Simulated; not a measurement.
**ZnSe (F-43m), random displacements**

Method: DFT PBE, scalar-relativistic, plane waves, PAW. Settings: plane waves to 420 eV, k-mesh 6×6×6 (Γ-centred), Gaussian smearing 0.05 eV. No spin polarisation. Energies are free energies at this smearing, counted from the undisturbed cell; pressure is positive in compression.

The undisturbed cell (as given, not relaxed at this level):

```
Zn Se
1.0
     5.66760    0.00000    0.00000
     0.00000   -5.66760    0.00000
     0.00000    0.00000   -5.66760
Zn Se
4 4
Cartesian
  0.0000 -2.8338 -2.8338
  2.8338 0.0000 -2.8338
  2.8338 -2.8338 0.0000
  0.0000 0.0000 0.0000
  4.2507 -4.2507 -4.2507
  1.4169 -1.4169 -4.2507
  1.4169 -4.2507 -1.4169
  4.2507 -1.4169 -1.4169
```

The atoms are displaced (Å, in the unstrained cell):

| atom | ux | uy | uz |
| --- | --- | --- | --- |
| Zn1 | 0.019 | 0.148 | 0.066 |
| Zn2 | -0.205 | -0.247 | -0.166 |
| Zn3 | 0.408 | -0.090 | -0.104 |
| Zn4 | -0.098 | -0.022 | 0.338 |
| Se5 | -0.140 | 0.252 | 0.279 |
| Se6 | 0.191 | 0.068 | 0.131 |
| Se7 | -0.164 | 0.167 | -0.281 |
| Se8 | -0.011 | -0.277 | -0.263 |

Strain (Voigt, engineering shear): (0.0083, 0.0015, 0.0022, 0.0099, -0.0031, 0.0318).

(1) What are the energy change, the stress and the forces?

Results:

(1) ΔE = 621.5 meV/atom; stress (xx, yy, zz, yz, xz, xy; compression positive) (12.27, 11.75, 12.10, 3.79, 4.63, 0.09) GPa; gap on the mesh 0.86 eV.
```tsv
atom	Fx (eV/Å)	Fy	Fz
Zn1	2.00	-0.19	-3.60
Zn2	5.05	6.53	6.12
Zn3	-1.85	-0.35	-0.38
Zn4	0.01	0.69	-0.66
Se5	0.51	-2.28	-0.59
Se6	-5.83	-5.82	-6.97
Se7	2.65	-3.19	3.17
Se8	-2.55	4.61	2.90
```

Cost: 1 run of about 2.7 core-minutes, on Arm Neoverse V2 (shared hosts).